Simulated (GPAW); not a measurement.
Set up this calculation in GPAW 26.7.0, as an ASE script.

* Task: relaxation of cell and atoms
* Functional: PBEsol
* Potentials or basis: PAW data sets generated in the run's folder for this functional
* Cutoff: 600 eV
* Basis: pw
* k mesh: 9 × 9 × 9
* Occupations: fermi-dirac, width 0.05 eV
* Spin: no spin polarisation
* Target pressure: 20 GPa
* Maxiter: 150
* Optimizer: BFGS
* Fmax: 0.02 eV/Å
* Max steps: 60
* Target pressure: 20 GPa
* Convergence: density=1e-05 forces=0.0001

Crystal: ZrS.

```
Zr S
1.0
     0.00000    2.62500    2.62500
     2.62500    0.00000    2.62500
     2.62500    2.62500    0.00000
Zr S
1 1
Direct
  0.00000 0.00000 0.00000
  0.50000 0.50000 0.50000
```

One way to write it, as run:

run.py

```python
from ase import Atoms
from ase.filters import FrechetCellFilter
from ase.io import write
from ase.optimize import BFGS
from ase.units import GPa
from gpaw import GPAW, PW, setup_paths

setup_paths.insert(0, '.')

atoms = Atoms(['Zr', 'S'],
              cell=[[0.0, 2.625, 2.625],
                    [2.625, 0.0, 2.625],
                    [2.625, 2.625, 0.0]],
              scaled_positions=[[0.0, 0.0, 0.0],
                                [0.5, 0.5, 0.5]],
              pbc=True)

calc = GPAW(mode=PW(600),
            xc='PBEsol',
            kpts={'size': (9, 9, 9), 'gamma': True},
            occupations={'name': 'fermi-dirac', 'width': 0.05},
            nbands=19,
            convergence={'density': 1e-05, 'forces': 0.0001},
            maxiter=150,
            txt='gpaw.txt')
atoms.calc = calc
opt = BFGS(FrechetCellFilter(atoms, scalar_pressure=20 * GPa), trajectory='relax.traj', logfile='-')
done = opt.run(fmax=0.02, steps=60)
calc.write('gs.gpw')
write('result.traj', atoms)
print('Converged:', done)
print('Cell:', atoms.cell.cellpar().round(4))
print('Volume:', round(atoms.get_volume(), 4))
print(atoms.get_scaled_positions().round(5))
```

Potentials or basis: PAW data sets generated in the run's folder for this functional, pw.

Launch:

```console
$ gpaw-setup -f PBEsol S Zr
$ OMP_NUM_THREADS=1 python run.py
```

Results of the run:

* Relaxed volume: 15.43 Å³/atom
* Relaxed cell: a = 3.521 Å, b = 3.521 Å, c = 3.521 Å, α = 60.00°, β = 60.00°, γ = 60.00°
* Space group after relaxing (to 0.05 Å): Fm-3m (No. 225)
* Energy change on relaxing (the enthalpy is what falls): +78.3 meV/atom
* Ionic steps: 5
* Pressure after relaxing: 20.0 GPa
* Band gap on the k mesh: none (metal or under the smearing width)

Caveat: the real-space grid changes only in steps as the cell moves.

Wall time 57 s on 1 thread of Arm Neoverse V2, with other jobs on the host, peak memory 0.21 GiB.
